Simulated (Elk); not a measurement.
# Eu under changes of volume

One of the cells (49.836 Å³/atom); the others are scaled copies at fixed shape and fractional positions:

```
CELL_PARAMETERS angstrom
-2.31825 2.31825 2.31825
2.31825 -2.31825 2.31825
2.31825 2.31825 -2.31825
ATOMIC_POSITIONS crystal
Eu 0.00000 0.00000 0.00000
```

```yaml
Program: Elk 11.2.3 (patched build)
Functional: PBE
Potentials_or_basis: APW+lo converged
rgkmax: 10
k_mesh: 8 × 8 × 8
Occupations: fermi-dirac, width 0.05 eV
Spin: collinear spin, ferromagnetic start
Seed_fields_in_the_spheres: "[7.0] a.u."
```

```csv
volume (Å³/atom),energy over the lowest point (meV/atom),moment (μB per cell)
45.927,0.00,7.38
46.904,7.56,7.40
47.882,16.00,7.41
49.836,?,?
50.813,47.55,7.43
51.790,60.00,7.43
```

Task: What does the run at 49.836 Å³/atom give?

Result: Energy over the lowest point 36.18 meV/atom; moment 7.42 μB per cell.

Worked out: A Birch-Murnaghan fit of order 3 (a polynomial in V^(-2/3)) to the other rows has no minimum within the range. It gives 36.04 meV/atom at 49.836 Å³/atom, against the run's 36.18. A parabola through the other rows of the moment, of slope 0.00475 μB per Å³/atom there, gives 7.43 μB, against the run's 7.42.

Energies are extrapolated to zero smearing.

Caveats: no other magnetic states were tried.

Time and hardware: 6 timed runs behind this (PBE equation of state) needed 33 to 38 s of wall time each (median 36 s), on 4 threads of AMD EPYC 7R43 (Zen 3). Launch command: `OMP_NUM_THREADS=4 elk`. The hosts were shared, so the times are rough.
